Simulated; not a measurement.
## Bands of BaS

```
Ba S
1.0
     0.00000    3.22568    3.22568
     3.22568    0.00000    3.22568
     3.22568    3.22568    0.00000
Ba S
1 1
Direct
  0.00000 0.00000 0.00000
  0.50000 0.50000 0.50000
```

Atom numbers follow the list: Ba1, S2.

The cell is the one relaxed in the Materials Project (mp-1500), not relaxed further here; entries there can be hypothetical.

No spin–orbit coupling, which matters for the heavy atoms here.

All numbers below come from DFT, r2SCAN, all-electron LAPW, scalar-relativistic.

Settings: a Γ-centred 7×7×7 k mesh, Fermi–Dirac smearing of 0.02 eV, basis error target 1 meV/atom, no spin polarisation.

Points in fractions of the reciprocal vectors of this cell: Γ (0, 0, 0), X (0.5, 0, 0.5), U (0.625, 0.25, 0.625), K (0.375, 0.375, 0.75), L (0.5, 0.5, 0.5), W (0.5, 0.25, 0.75). The path joins them by straight lines in the order Γ–X–U–K–Γ–L–W–X; legs that retrace an earlier one aren't tabulated. Energies are in eV from the top of the valence band.

Is there a gap, and where are the band edges?

2.60 eV, indirect from Γ to X (0.5, 0, 0.5).

List the levels between -20 and 4 eV at the symmetry points.


Γ: -11.44 (×3), -10.69, 0.00 (×3)
X: -11.88, -11.61 (×2), -10.60, -0.49, -0.12 (×2), 2.60
U: -12.04, -11.80, -11.56, -10.11, -0.85, -0.54, -0.49, 3.73
K: -12.04, -11.80, -11.56, -10.11, -0.85, -0.54, -0.49, 3.73
L: -12.55, -11.47 (×2), -9.48, -1.78, -0.96 (×2)
W: -11.96, -11.75 (×2), -10.07, -1.01, -0.44 (×2)

The run behind this (2 atoms in its input) took 9.8 s of wall time on one thread (processor not recorded). The program was a development build.
